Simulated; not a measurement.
Runs of the program on CaF2. It takes space group Pmc2_1 (No. 26, orthorhombic). The conventional cell has a = 3.533 Å, b = 4.167 Å, c = 5.978 Å, α = 90.00°, β = 90.00°, γ = 90.00°. Ca (site symmetry m) has 7 F at 2.22 to 2.44 Å as nearest neighbours. Around F (site symmetry m) lie 4 Ca at 2.42 to 2.44 Å and 2 F at 2.71 Å. F (site symmetry m) is surrounded by 3 Ca at 2.22 to 2.31 Å. The cell comes from a database or a generator and needn't be the stable form of this composition.

```tsv
task	level	cell	cutoff (eV)	points for each segment of the path	gap on the mesh (eV)	pressure (GPa)	relaxed volume (Å³/atom)	largest force (eV/Å)
relaxation of cell and atoms	LDA	relaxed	420	-	6.27	0.0	13.20	-
relaxation of cell and atoms	r2SCAN	relaxed	500	-	(b)	0.0	14.08	-
band structure	PBEsol	as given	420	14	6.16	(a)	-	0.11
band structure	LDA	as given	420	14	5.96	-7.6	-	(c)
band structure	r2SCAN	as given	500	14	6.95	-3.0	-	0.08
```

Alike in all rows: potentials or basis built-in PAW; no spin polarisation; k mesh 8 × 7 × 5; smearing fermi-dirac 0.05 eV.

Question: Estimate the missing entries.

Answer: (a) -3.6; (b) 7.08; (c) 0.20.

Caveats: the PAW data sets come from PBE, with cores solved anew for the run's functional, which leaves a small shift of forces and pressure; odd divisions of the mesh miss points on the zone boundary, where band edges often lie, so the gap on the mesh can be too wide (some runs); the plane-wave basis is chosen anew once the cell has moved, so the energies of steps on either side of that aren't comparable (some runs).

A k mesh can miss the band edges.

Runs at the PBE level aren't shown here.

Wall-clock times with 6 atoms in the input: PBEsol band structure, 25 s; LDA band structure, 37 s; r2SCAN band structure, 64 s; LDA cell relaxation, 76 s; r2SCAN cell relaxation, 1.9 min. They ran on one thread of Intel Xeon at 2.3 GHz. Launch command: `dft run input.yaml --threads 1 --pin off --max-ram 3584MiB --backend cpu --events-out ev --progress --plain --runs-dir out`. Each time covers all that its run computed. The hosts were shared, so the times are rough. The program was a development build.
